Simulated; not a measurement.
# ZrS2: stress in a strained cell

ZrS2 is deformed so: equal xx and yy strain of -3 %. What stress and forces result, by LAPW, PAW and all-electron datasets made for the crystal?

Computed with an electronic-structure code (DFT PBEsol, scalar-relativistic, unless a step's input says otherwise).

### 1 The structure to begin with

It takes space group P-3m1 (No. 164, trigonal). Conventional cell: a = 3.630 Å, b = 3.630 Å, c = 5.850 Å, α = 90.00°, β = 90.00°, γ = 120.00°. Zr (site symmetry -3m) is surrounded by 6 S at 2.55 Å. S (site symmetry 3m) is surrounded by 3 Zr at 2.55 Å.

Coordinates:

```xyz
3
Lattice="3.6300 0.0000 0.0000 -1.8150 3.1437 0.0000 0.0000 0.0000 5.8500" Properties=species:S:1:pos:R:3 pbc="T T T"
Zr    0.0000    0.0000    0.0000
S     0.0000    2.0958    1.4578
S     1.8150    1.0479    4.3922
```

Atoms are numbered in the order of the input: Zr1, S2, S3.

### 2 After the deformation

Space group P-3m1 before, P-3m1 after.

### 3 Full-potential LAPW

Input file input.yaml:

```yaml
crystal:
  lattice:
    - [3.5210990694, 0.0, 0.0]
    - [-1.7605495347, 3.0493612433, 0.0]
    - [0.0, 0.0, 5.85]
  atoms:
    - { symbol: Zr, position: [0.0, 0.0, 0.0] }
    - { symbol: S, position: [0.3333333333, 0.6666666667, 0.2492] }
    - { symbol: S, position: [0.6666666667, 0.3333333333, 0.7508] }
kpoints:
  mp_grid: { grid: [10, 10, 5] }
  band_path:
    path:
      - [0.0, 0.0, 0.0]
      - [0.5, 0.0, 0.0]
      - [0.3333333333, 0.3333333333, 0.0]
      - [0.0, 0.0, 0.0]
      - [0.0, 0.0, 0.5]
      - [0.5, 0.0, 0.5]
      - [0.3333333333, 0.3333333333, 0.5]
      - [0.0, 0.0, 0.5]
      - [0.5, 0.0, 0.5]
    npoints: 5
scf:
  occupations: { method: fermi_dirac, width: 0.01 }
hamiltonian:
  xc: pbesol
  pseudopotentials: { kind: all_electron, lapw: { basis_error: 0.001 } }
output:
  forces: true
  stress: true
  eigenvalues: true
```

Command:

```bash
dft run input.yaml --threads 1 --pin off --max-ram 6144MiB --backend cpu --events-out ev --progress --plain --runs-dir out
```

Standard output, cut to the lines that bear on the results:

```text
LAPW: plane waves up to 7.768 Å⁻¹, error target 1.0e-3 eV per atom; small_component_spin mean_spin; S in spheres of 1.135 Å, 14 of its electrons in bands, Dirac shells []; Zr in spheres of 1.367 Å, 28 of its electrons in bands, Dirac shells []
[...]
Pseudopotentials: kind: all_electron
Pseudopotential: Zr, LAPW, valence charge 28, Koelling and Harmon's equation, gaussian nucleus
Pseudopotential: S, LAPW, valence charge 14, Koelling and Harmon's equation, gaussian nucleus
Functional definition: PBEsol
[...]
Crystal: 3 atoms, lattice volume = 62.812 Å³
Basis set: ecut = 229.87513240028898 eV, 525 PW (Γ), exchange–correlation at level 2
Bands: 34, of which v1, the nominal top of the filled ones, is band 28 counted from 1 (27 counted from 0)
Symmetry: 12 space group operations
Space group: P-3m1 (ITA 164), of the structure as read, at distance tolerance 4.0e-5 Å
k-points: 58 of 500
[...]
SCF iter   1: F=—  HF=-119568.316877 eV  |F-HF|=—  |Δ(HF+E_count)|=         —  Δρ=4.48e-2  dr2=1.82e0  ethr=3.25e-3  ⟨swp⟩=2.0  Hψ=13450  notcnv=0
[...]
the basis was enlarged: its passes take 1.7 MiB over the memory plan, 1 of 1 planned eigensolver slots
[...]
SCF iter   9: F=-119567.608806 eV  HF=-119567.608806 eV  |F-HF|=3.30e-9  |Δ(HF+E_count)|=   1.74e-7  Δρ=4.08e-6  dr2=1.50e-8  ethr=2.49e-10  ⟨swp⟩=3.0  Hψ=6131  notcnv=0
[...]
NSCF: frozen V_eff on 41 k-points
SCF converged after 9 iterations
Free energy (F): -119567.608806 eV
[...]
E sigma→0 (E₀):  -119567.608806 eV
Fermi energy:    9.568436 eV
[...]
--- Forces (eV/Å), atoms counted from 1 ---
  atom   1  Zr    -0.00000000    -0.00000000     0.00000000
  atom   2  S      0.00000000     0.00000000     0.58108148
  atom   3  S     -0.00000000    -0.00000000    -0.58108148
[...]
--- Stress (GPa, compression-positive) ---
        7.768152       0.000000       0.000000
        0.000000       7.768152       0.000000
        0.000000       0.000000       4.397950
  P = ⅓ Tr σ = 6.6448 GPa (66.448 kbar)
--- Band table (eV; the first three rows and the last of 58) ---
[...]
```

It took 30 s on 1 thread of Arm Neoverse V2, shared host; peak memory 0.39 GiB.

Result: pressure 6.64 GPa; gap 0.55 eV, indirect from Γ to L; largest force 0.581 eV/Å.

### 4 PAW with frozen cores

Input file input.yaml:

```yaml
crystal:
  lattice:
    - [3.5210990694, 0.0, 0.0]
    - [-1.7605495347, 3.0493612433, 0.0]
    - [0.0, 0.0, 5.85]
  atoms:
    - { symbol: Zr, position: [0.0, 0.0, 0.0] }
    - { symbol: S, position: [0.3333333333, 0.6666666667, 0.2492] }
    - { symbol: S, position: [0.6666666667, 0.3333333333, 0.7508] }
kpoints:
  mp_grid: { grid: [10, 10, 5] }
scf:
  occupations: { method: fermi_dirac, width: 0.01 }
hamiltonian:
  xc: pbesol
  pseudopotentials: { kind: paw }
output:
  forces: true
  stress: true
  eigenvalues: true
  efg: { contact_densities: true }
```

Command:

```bash
dft run input.yaml --threads 1 --pin off --max-ram 6144MiB --backend cpu --events-out ev --progress --plain --runs-dir out
```

Standard output:

```text
Zr: output.efg is read without spin–orbit coupling, which moves field gradients at and beside such atoms by some per cent and up to a factor of two; PAW files take it under magnetization.noncollinear and magnetization.spin_orbit
Engine: dft
Pseudopotentials: kind: paw
Pseudopotential: Zr, paw, valence charge 12, recommended cutoff 420 eV (normal)
Pseudopotential: S, paw, valence charge 6, recommended cutoff 420 eV (normal)
Functional definition: PBEsol
  exchange = pbesol_x
  correlation = pbesol_c
Crystal: 3 atoms, lattice volume = 62.812 Å³
Basis set: ecut = 420 eV, 1225 PW (Γ), exchange–correlation on 48×48×80 points (8 copies of the dense FFT grid, shifted against one another)
Bands: 16, of which v1, the nominal top of the filled ones, is band 12 counted from 1 (11 counted from 0)
Symmetry: 12 space group operations
Space group: P-3m1 (ITA 164), of the structure as read, at distance tolerance 4.0e-5 Å
k-points: 58 of 500
Non-local potential: Zr, projectors of the file, l = 0: 3, l = 1: 2, l = 2: 2, l = 3: 2
Non-local potential: S, projectors of the file, l = 0: 2, l = 1: 2, l = 2: 2
PAW form: soft (Blöchl's): semilocal exchange-correlation on the pseudo side does not see the compensation charge
PAW frozen core: Zr, regenerated for the run's functional, and the local potential with it (the file was generated under x = pbe(κ = 0.804, μ = 0.2195149727645171), c = pbe(β = 0.06672455060314922))
PAW frozen core: S, regenerated for the run's functional, and the local potential with it (the file was generated under x = pbe(κ = 0.804, μ = 0.2195149727645171), c = pbe(β = 0.06672455060314922))
PAW one-centre angular grid: Zr, 590 points (default); XC on 64 Gauss nodes
PAW one-centre angular grid: S, 110 points (default); XC on 64 Gauss nodes
Initial density: superposition of atomic densities (neutral atoms: chi_scale 0, normalization atom), corrected by the library's trained network
Initial wavefunctions: pseudopotential atomic-orbital guess
Functional: x = pbesol(κ = 0.804, μ = 0.12345679012345678), c = pbesol(β = 0.046)
SCF iter   1: F=—  HF=-5903.077688 eV  |F-HF|=—  |Δ(HF+E_count)|=         —  Δρ=5.63e-3  dr2=4.23e-2  ethr=1.77e-3  ⟨swp⟩=6.0  Hψ=5264  notcnv=0
preconditioner: auto → Resta (q_TF=auto, 2.324 Å⁻¹)  ε∞=6.3  [insulator: Δε(μ)=0.522 eV  Ē_g=8.117 eV  σ=0.010 eV  W_gap=1.00  n_scr=22 (ndim 8)  ℏωp=18.7 eV  f_vac=0.012  D(μ)=0.00/eV (n_scr^D=0)  ε∞_Penn≈6.3]
SCF iter   2: F=—  HF=-5903.069123 eV  |F-HF|=—  |Δ(HF+E_count)|=   8.57e-3  Δρ=1.83e-3  dr2=2.12e-3  ethr=1.76e-4  ⟨swp⟩=2.0  Hψ=1591  notcnv=0
SCF iter   3: F=—  HF=-5903.068942 eV  |F-HF|=—  |Δ(HF+E_count)|=   1.81e-4  Δρ=8.81e-4  dr2=4.93e-4  ethr=8.83e-6  ⟨swp⟩=3.0  Hψ=1594  notcnv=0
SCF iter   4: F=—  HF=-5903.068945 eV  |F-HF|=—  |Δ(HF+E_count)|=   3.40e-6  Δρ=1.29e-4  dr2=1.00e-5  ethr=2.05e-6  ⟨swp⟩=2.4  Hψ=1656  notcnv=0
SCF iter   5: F=—  HF=-5903.068997 eV  |F-HF|=—  |Δ(HF+E_count)|=   5.17e-5  Δρ=3.02e-5  dr2=7.72e-7  ethr=4.18e-8  ⟨swp⟩=2.3  Hψ=1440  notcnv=0
SCF iter   6: F=-5903.068998 eV  HF=-5903.068998 eV  |F-HF|=3.69e-8  |Δ(HF+E_count)|=   1.11e-6  Δρ=6.94e-6  dr2=5.61e-8  ethr=4.17e-10  ⟨swp⟩=6.0  Hψ=4431  notcnv=0
SCF 1 converged in 6 iterations: F = -5903.068998 eV  dr2 = 5.61e-8
SCF converged after 6 iterations
Free energy (F): -5903.068998 eV
Harris-Foulkes:  -5903.068998 eV  (|F-HF|=3.69e-8)
Internal energy: -5903.068998 eV  (E = F + TS)
E sigma→0 (E₀):  -5903.068998 eV
Fermi energy:    8.371706 eV
--- Per-component energies (eV) ---
  E_band       = -142.293496
  E_kinetic    = 551.486919
  E_local      = -1270.150622  (includes V_loc(G=0)·N_el)
  E_nonlocal   = 137.002153
  E_hartree    = 449.288246
  E_xc         = -355.267051
  E_vxc        = -368.369207  (∫ρ·V_xc dr)
  E_paw        = -4067.990231  (= ΣΔE_a)
  E_vpaw       = -90.845099  (= ΣTr[D̂ρ^β])
  E_aug_tail   = 0.000024  (compensation charges beyond the density's cutoff)
  E_ewald      = -1347.728056
  E_core_change = 0.289619  (= ΣΔE_core)
  E_smearing   = -0.000000  (= −TS)
  E_closure    = -0.000000  (closes the sum)
  Σ components = -5903.068998   (vs F -5903.068998, Δ=0.00e0)
--- Forces (eV/Å), atoms counted from 1 ---
  atom   1  Zr     0.00000000    -0.00000000     0.00000000
  atom   2  S      0.00000000    -0.00000000     0.57931804
  atom   3  S     -0.00000000     0.00000000    -0.57931804
  max |Σ_I F_I| component: 1.97e-31 eV/Å
--- Stress (GPa, compression-positive) ---
        7.743084       0.000000       0.000000
        0.000000       7.743084       0.000000
        0.000000       0.000000       4.380380
  P = ⅓ Tr σ = 6.6222 GPa (66.222 kbar)
--- PAW observables at the nuclei: V_zz in 10²¹ V/m², potentials from the cell's mean, atoms counted from 1 ---
  atom   1  Zr V_zz =    -2.517066   η = 0.0000   by run symmetry: allowed
            electrostatic potential = -5922.052929 V   contact ρ = 489715.539968 e/Å³
  atom   2  S  V_zz =    +0.499452   η = 0.0000   by run symmetry: allowed
            electrostatic potential = -1635.168651 V   contact ρ = 19701.227992 e/Å³
  atom   3  S  V_zz =    +0.499452   η = 0.0000   by run symmetry: allowed
            electrostatic potential = -1635.168651 V   contact ρ = 19701.227992 e/Å³
--- Band table (eV; the first three rows and the last of 58) ---
  k-point 0: bands = ["-40.5144", "-18.7038", "-18.4729", "-18.4729", "-5.0566", "-3.3481", "3.0872", "5.1692", "5.1692", "7.9503", "8.0782", "8.0782", "9.6374", "9.6374", "10.1807", "13.1635"]
  k-point 1: bands = ["-40.5144", "-18.7042", "-18.4729", "-18.4729", "-4.9694", "-3.4987", "3.4048", "5.1830", "5.1830", "7.2513", "8.0243", "8.0243", "9.6236", "9.6236", "10.5167", "13.3107"]
  k-point 2: bands = ["-40.5144", "-18.7047", "-18.4729", "-18.4729", "-4.7830", "-3.7818", "4.1315", "5.2059", "5.2059", "6.1300", "7.9394", "7.9394", "9.6010", "9.6010", "10.8085", "13.5662"]
  k-point 57: bands = ["-40.4759", "-18.7962", "-18.7152", "-18.5942", "-3.5951", "-3.4222", "4.0378", "4.1792", "4.9237", "5.6611", "6.0291", "6.1876", "10.4299", "10.7547", "11.4493", "13.5486"]
```

It took 4.7 s on 1 thread of Arm Neoverse V2, shared host; peak memory 0.38 GiB.

Read from it: pressure 6.62 GPa; gap on the k mesh 0.60 eV; largest force 0.579 eV/Å; Vzz Zr1 -2.52 (η = 0.00), S2 0.50 (η = 0.00) (10²¹ V/m²).

### 5 All-electron PAW on datasets made for the crystal

input.yaml, as its differences from that of step 4:

```diff
@@ -15,3 +15,3 @@
   xc: pbesol
-  pseudopotentials: { kind: paw }
+  pseudopotentials: { kind: all_electron, datasets: crystal }
 output:
```

Command:

```bash
dft run input.yaml --threads 1 --pin off --max-ram 6144MiB --backend cpu --events-out ev --progress --plain --runs-dir out
```

Standard output:

```text
hamiltonian.pseudopotentials.datasets: crystal makes datasets for this crystal and solves the spheres of its atoms anew in each pass: cutoff 260.0 eV, the density's 1040.0 eV; for an error of 0.50 meV an atom under PBE, 1.5 meV for the cell; an energy difference from a run of another recipe may be off by several times the error for the cell, under r2SCAN by more, where some 0.1 meV an atom stays at smaller errors; S in spheres of 1.164 Å, 6 of its electrons in bands; Zr in spheres of 1.328 Å, 12 of its electrons in bands
Zr: output.efg is read without spin–orbit coupling, which moves field gradients at and beside such atoms by some per cent and up to a factor of two; PAW files take it under magnetization.noncollinear and magnetization.spin_orbit
Engine: dft
Pseudopotentials: kind: all_electron
Pseudopotential: Zr, paw, valence charge 12, recommended cutoff 260 eV (normal), Koelling and Harmon's equation, gaussian nucleus
Pseudopotential: S, paw, valence charge 6, recommended cutoff 260 eV (normal), Koelling and Harmon's equation, gaussian nucleus
Functional definition: PBEsol
  exchange = pbesol_x
  correlation = pbesol_c
Crystal: 3 atoms, lattice volume = 62.812 Å³
Basis set: ecut = 260 eV, 591 PW (Γ), exchange–correlation on 40×40×64 points (8 copies of the dense FFT grid, shifted against one another)
Bands: 16, of which v1, the nominal top of the filled ones, is band 12 counted from 1 (11 counted from 0)
Symmetry: 12 space group operations
Space group: P-3m1 (ITA 164), of the structure as read, at distance tolerance 4.0e-5 Å
k-points: 58 of 500
Non-local potential: Zr, projectors of the file, l = 0: 2, l = 1: 2, l = 2: 2
Non-local potential: S, projectors of the file, l = 0: 1, l = 1: 1, l = 2: 2
PAW form: soft (Blöchl's): semilocal exchange-correlation on the pseudo side does not see the compensation charge
PAW one-centre angular grid: Zr, 590 points (default); XC on its mesh's 1881 points in the sphere
PAW one-centre angular grid: S, 110 points (default); XC on its mesh's 1933 points in the sphere
Initial density: superposition of atomic densities (neutral atoms: chi_scale 0, normalization atom)
Initial wavefunctions: pseudopotential atomic-orbital guess
Functional: x = pbesol(κ = 0.804, μ = 0.12345679012345678), c = pbesol(β = 0.046)
iter 1 solved again at ethr=9.81e-3 eV; its pass at ethr=1.00e-1 eV (dr2=2.36e0 eV) is discarded
SCF iter   1: F=—  HF=-119568.287892 eV  |F-HF|=—  |Δ(HF+E_count)|=         —  Δρ=4.96e-2  dr2=2.33e0  ethr=9.81e-3  ⟨swp⟩=2.2  Hψ=4874  notcnv=0
preconditioner: auto → Resta (q_TF=auto, 2.324 Å⁻¹)  ε∞=5.6  [insulator: Δε(μ)=1.316 eV  Ē_g=8.752 eV  σ=0.010 eV  W_gap=1.00  n_scr=22 (ndim 8)  ℏωp=18.7 eV  f_vac=0.000  D(μ)=0.00/eV (n_scr^D=0)  ε∞_Penn≈5.6]
SCF iter   2: F=—  HF=-119567.716700 eV  |F-HF|=—  |Δ(HF+E_count)|=   5.71e-1  Δρ=2.21e-2  dr2=4.60e-1  ethr=9.70e-3  ⟨swp⟩=2.4  Hψ=1881  notcnv=0
iter 3 solved again at ethr=1.17e-4 eV; its pass at ethr=1.92e-3 eV (dr2=2.80e-2 eV) is discarded
SCF iter   3: F=—  HF=-119567.608468 eV  |F-HF|=—  |Δ(HF+E_count)|=   1.08e-1  Δρ=6.80e-3  dr2=2.81e-2  ethr=1.17e-4  ⟨swp⟩=2.6  Hψ=4835  notcnv=0  defer=9
SCF iter   4: F=—  HF=-119567.608175 eV  |F-HF|=—  |Δ(HF+E_count)|=   2.92e-4  Δρ=1.47e-3  dr2=2.34e-3  ethr=1.17e-4  ⟨swp⟩=2.2  Hψ=1865  notcnv=0  defer=9
SCF iter   5: F=—  HF=-119567.609621 eV  |F-HF|=—  |Δ(HF+E_count)|=   1.45e-3  Δρ=5.39e-4  dr2=2.25e-4  ethr=9.76e-6  ⟨swp⟩=3.6  Hψ=2758  notcnv=0  defer=17
SCF iter   6: F=—  HF=-119567.609756 eV  |F-HF|=—  |Δ(HF+E_count)|=   1.36e-4  Δρ=1.98e-4  dr2=5.35e-5  ethr=9.37e-7  ⟨swp⟩=3.2  Hψ=2028  notcnv=0  defer=12
SCF iter   7: F=—  HF=-119567.609796 eV  |F-HF|=—  |Δ(HF+E_count)|=   3.95e-5  Δρ=9.53e-5  dr2=9.69e-6  ethr=2.23e-7  ⟨swp⟩=3.1  Hψ=1911  notcnv=0  defer=5
SCF iter   8: F=—  HF=-119567.609800 eV  |F-HF|=—  |Δ(HF+E_count)|=   4.32e-6  Δρ=1.66e-5  dr2=2.73e-7  ethr=4.04e-8  ⟨swp⟩=3.1  Hψ=1960  notcnv=0  defer=4
SCF iter   9: F=-119567.609800 eV  HF=-119567.609800 eV  |F-HF|=4.60e-9  |Δ(HF+E_count)|=   4.22e-7  Δρ=5.10e-6  dr2=3.02e-8  ethr=1.14e-9  ⟨swp⟩=3.4  Hψ=2110  notcnv=0  defer=3
SCF 1 converged in 9 iterations: F = -119567.609797 eV  dr2 = 3.02e-8
  Residual-converged pass: ⟨swp⟩=3.8  Hψ=2336  notcnv=0  max |occ|·‖R‖ = 6.4e-6 eV (tolerance 6.5e-6 eV)  dr2=3.20e-8  dr2_onsite=5.99e-9  max |Δocc| = 2.4e-19
SCF converged after 9 iterations
Free energy (F): -119567.609797 eV
Harris-Foulkes:  -119567.609797 eV  (|F-HF|=4.60e-9)
Internal energy: -119567.609797 eV  (E = F + TS)
E sigma→0 (E₀):  -119567.609797 eV
Past the cutoff: the bands carry plane waves up to 1.75 times it, of which those up to 1.5 times it add -0.000216 eV an atom, each by itself; the spheres take 0.000099 eV an atom off the energy for waves past 1.75 times it
By the cutoff:   a pressure is off by up to 0.005 GPa (1.2 times the spheres' own share and the shells' term, over an atom's volume, and 0.004 GPa: a bound that held against runs at twice the plane waves)
Past the cutoffs: a stress includes 0.0009 GPa for waves and charges beyond them, in addition to the slope of what the spheres take
In the spheres:  the bands' charges fall short by 1.7e-7 e at most (sound up to 1e-3)
Fermi energy:    9.568371 eV
--- Per-component energies (eV) ---
  The terms above E_closure are by the made datasets' own strengths, without shells solved beside the bands.
--- Forces (eV/Å), atoms counted from 1 ---
  atom   1  Zr     0.00000000    -0.00000000     0.00000000
  atom   2  S      0.00000000    -0.00000000     0.58107956
  atom   3  S     -0.00000000     0.00000000    -0.58107956
  max |Σ_I F_I| component: 9.25e-18 eV/Å
--- Stress (GPa, compression-positive) ---
        7.767432       0.000000       0.000000
        0.000000       7.767432       0.000000
        0.000000       0.000000       4.398009
  P = ⅓ Tr σ = 6.6443 GPa (66.443 kbar)
--- PAW observables at the nuclei: V_zz in 10²¹ V/m², potentials from the cell's mean, atoms counted from 1 ---
  atom   1  Zr V_zz =    -2.493511   η = 0.0000   by run symmetry: allowed
            electrostatic potential = -5920.153354 V   contact ρ = 489777.833990 e/Å³
  atom   2  S  V_zz =    +0.501394   η = 0.0000   by run symmetry: allowed
            electrostatic potential = -1633.624128 V   contact ρ = 19719.165146 e/Å³
  atom   3  S  V_zz =    +0.501394   η = 0.0000   by run symmetry: allowed
            electrostatic potential = -1633.624128 V   contact ρ = 19719.165146 e/Å³
--- Band table (eV; the first three rows and the last of 58) ---
  k-point 0: bands = ["-39.3158", "-17.5061", "-17.2749", "-17.2749", "-3.8589", "-2.1511", "4.2842", "6.3667", "6.3667", "9.1466", "9.2744", "9.2744", "10.8354", "10.8354"]
  k-point 1: bands = ["-39.3158", "-17.5064", "-17.2749", "-17.2749", "-3.7717", "-2.3018", "4.6017", "6.3805", "6.3805", "8.4482", "9.2205", "9.2205", "10.8216", "10.8216"]
  k-point 2: bands = ["-39.3158", "-17.5070", "-17.2749", "-17.2749", "-3.5852", "-2.5850", "5.3279", "6.4035", "6.4035", "7.3275", "9.1356", "9.1356", "10.7990", "10.7990"]
  k-point 57: bands = ["-39.2773", "-17.5981", "-17.5171", "-17.3965", "-2.3974", "-2.2247", "5.2352", "5.3767", "6.1208", "6.8575", "7.2250", "7.3837", "11.6279", "11.9524"]
```

It took 11 s on 1 thread of Arm Neoverse V2, shared host; peak memory 0.51 GiB.

Result: pressure 6.64 GPa; gap on the k mesh 0.60 eV; largest force 0.581 eV/Å; Vzz Zr1 -2.49 (η = 0.00), S2 0.50 (η = 0.00) (10²¹ V/m²).

### 6 Side by side

Stress (GPa, compression positive):

```tsv
method	xx	yy	zz	yz	xz	xy
LAPW	7.77	7.77	4.40	0.00	0.00	0.00
PAW	7.74	7.74	4.38	0.00	0.00	0.00
crystal datasets	7.77	7.77	4.40	0.00	0.00	0.00
```

Forces (eV/Å):

```tsv
atom	LAPW x	LAPW y	LAPW z	PAW x	PAW y	PAW z	crystal datasets x	crystal datasets y	crystal datasets z
Zr1	0.000	0.000	0.000	0.000	0.000	0.000	0.000	0.000	0.000
S2	0.000	0.000	0.581	0.000	0.000	0.579	0.000	0.000	0.581
S3	0.000	0.000	-0.581	0.000	0.000	-0.579	0.000	0.000	-0.581
```

| method | pressure (GPa) | gap on the k mesh (eV) | largest force (eV/Å) | Vzz Zr1 (10²¹ V/m²) | Vzz S2 (10²¹ V/m²) | SCF cycles, all passes |
| --- | --- | --- | --- | --- | --- | --- |
| LAPW | 6.64 | 0.60 | 0.581 | – | – | 9 |
| PAW | 6.62 | 0.60 | 0.579 | -2.52 | 0.50 | 6 |
| crystal datasets | 6.64 | 0.60 | 0.581 | -2.49 | 0.50 | 9 |

### 7 Outcome

```
                                 quantity                                           value
                                 pressure  LAPW 6.64, PAW 6.62, crystal datasets 6.64 GPa
largest shear or deviatoric stress (LAPW)                                        2.25 GPa
```

What this shows: The largest part of the stress beyond the pressure is 2.25 GPa in size, in the zz component; the atoms are carried along and not relaxed. No run of the undeformed cell stands beside it, so the pressure holds what the given cell had before the change. PAW: stress within 0.03 GPa of LAPW, forces within 2 meV/Å. Crystal datasets: stress within 0.01 GPa of LAPW, forces within 1 meV/Å.
